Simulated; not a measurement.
GeH4 on a (100) slab of ZnO (P6_3mc (No. 186)), 6 planes, outer planes ZnO (top) and ZnO (bottom), 1 a cell of 34.2 Å², relaxed and still whole (its atoms last):

```
CELL_PARAMETERS angstrom
6.50949 0.00000 0.00000
0.00000 5.25642 0.00000
0.00000 0.00000 27.00515
ATOMIC_POSITIONS crystal
Zn 0.50000 0.99838 0.29624
Zn 0.00000 0.99838 0.29624
O 0.50000 0.61952 0.29624
O 0.00000 0.61952 0.29624
Zn 0.75000 0.49838 0.33103
Zn 0.25000 0.49838 0.33103
O 0.75000 0.11952 0.33103
O 0.25000 0.11952 0.33103
Zn 0.75000 0.99838 0.40062
Zn 0.25000 0.99838 0.40062
O 0.75000 0.61952 0.40062
O 0.25000 0.61952 0.40062
Zn 0.00089 0.49533 0.43327
Zn 0.49911 0.49564 0.43328
O 0.99985 0.11748 0.43484
O 0.50014 0.11774 0.43475
Zn 0.99954 0.99728 0.50757
Zn 0.50024 0.99744 0.50728
O 0.00074 0.61831 0.50464
O 0.49874 0.61832 0.50470
Zn 0.24966 0.46877 0.53256
Zn 0.74982 0.45971 0.52634
O 0.25007 0.11244 0.53885
O 0.74964 0.11164 0.53971
Ge 0.27658 0.83336 0.63574
H 0.29153 0.68931 0.68551
H 0.08963 0.00881 0.63551
H 0.23801 0.61285 0.59753
H 0.48136 0.96067 0.62345
```

Method: DFT PBE+D3(BJ), scalar-relativistic, plane waves, PAW. Settings: cutoff 420 eV, Γ-centred mesh 3×3×1 on the computed 29-atom cell, Gaussian smearing of 0.05 eV; no spin polarisation. A dipole correction removes the field between periodic images along c.

It binds with 0.50 eV a molecule against the clean slab and the free molecule (no zero-point or thermal terms); its shortest contact is H–Zn 1.91 Å. Take first-order desorption with no barrier to adsorption, no reaction on the face and an assumed prefactor of 10^13 s⁻¹.

Problem. How long does a molecule stay at 573 K?

Solution. τ = ν⁻¹·exp(E/k_BT) with k_BT = 0.0494 eV: E/k_BT = 10.1, so τ ≈ 2×10^-9 s. At about one hit a site a second (10⁻⁶ mbar) the coverage is near τ × 1 s⁻¹, so a layer needs roughly 4×10^2 mbar.

Problem. Where does its peak lie in a desorption experiment heated at 5 K/s?

Solution. The peak obeys E/(k_B·T_p²) = (ν/β)·exp(−E/k_BT_p). Solving gives T_p ≈ 192 K (E/k_BT_p = 30.2). An error of 0.1 eV in E moves it by about 38 K, and larger molecules have larger prefactors, which lowers it.

Problem. Is this physisorption or chemisorption?

Solution. The tightest contact, H–Zn 1.91 Å, is 1.25 times the sum of covalent radii, and deformation and lateral interaction add up to +0.05 eV; about 0.03 e cross the plane between them. It lies between the two: closer or more distorted than a van der Waals contact, longer than a covalent bond.

The clean reference is an ideal cut relaxed in this small cell. Real faces with dangling bonds reconstruct or are passivated, and a lower clean face would weaken the binding, shorten τ and lower T_p.

Wall times, where recorded: PBE+D3(BJ) cell relaxation (4 atoms), 8.5 s on 8 threads; PBE+D3(BJ) single point (3 runs, 5 to 29 atoms), 3.2 to 26 s each on 4 threads; PBE+D3(BJ) relaxation (4 runs, 5 to 29 atoms), 13 s to 12 min each on 4 threads. They ran on various AMD EPYC, Arm Neoverse and Intel Xeon processors. Launch command of the longest: `dft run input.yaml --threads 4 --pin off --max-ram 12288MiB --backend cpu --events-out ev --progress --plain --runs-dir out`. The times give a sense of scale, and aren't a controlled comparison. The hosts were shared, so the times are rough. The program was a development build.
